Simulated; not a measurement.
## Ca₂AsI: what symmetry allows forces and stress to be

```xyz
4
Lattice="2.2298 1.2874 7.6473 -2.2298 1.2874 7.6473 0.0000 -2.5748 7.6473" Properties=species:S:1:pos:R:3 pbc="T T T"
Ca    0.0000    0.0000    5.3938
Ca    0.0000    0.0000   17.5480
As    0.0000    0.0000   11.4709
I     0.0000    0.0000    0.0000
```

The calculation used DFT PBE, scalar-relativistic, plane waves, PAW.

Cutoff 420 eV; k points 9×9×9 on the computed 4-atom cell (Γ-centred); Gaussian smearing, width 0.02 eV; no spin polarisation.

This distorted cell has space group R-3m, with 12 operations.

Without a calculation: in which directions can each atom feel a force?

A force must be left unchanged by every operation that keeps its atom in place, so it lies in the space that those operations leave fixed. Atoms that the group maps onto each other feel forces of one size.
| atom | site symmetry | operations at the site | equivalent to atom | allowed force (Cartesian) |
| --- | --- | --- | --- | --- |
| Ca1 | 3m | 6 | 1 | along (0.00, 0.00, 1.00) |
| Ca2 | 3m | 6 | 1 | along (0.00, 0.00, 1.00) |
| As3 | -3m | 12 | 3 | none |
| I4 | -3m | 12 | 4 | none |

That leaves 1 independent force component of 12. A relaxation in this cell that keeps the symmetry moves the atoms in these directions alone.

And the stress tensor?

It must be invariant under the point group, which leaves 2 independent components: yz, xz, xy vanish; xx = yy.

Do the computed values obey this?

Yes. Forces (eV/Å):
```
Ca1  0.000  0.000 -0.783
Ca2  0.000  0.000  0.783
As3  0.000  0.000  0.000
I4   0.000  0.000  0.000
```

Stress (GPa, compression positive, xx yy zz yz xz xy): -1.88 -1.88 -2.58 0.00 0.00 0.00. The program imposes the same operations on density, forces and stress, so this confirms the analysis and is no independent test of the calculation.

Run time: the PBE single point behind this (4 atoms in its input) took 14 s of wall time on one thread (processor not recorded). The program was a development build.
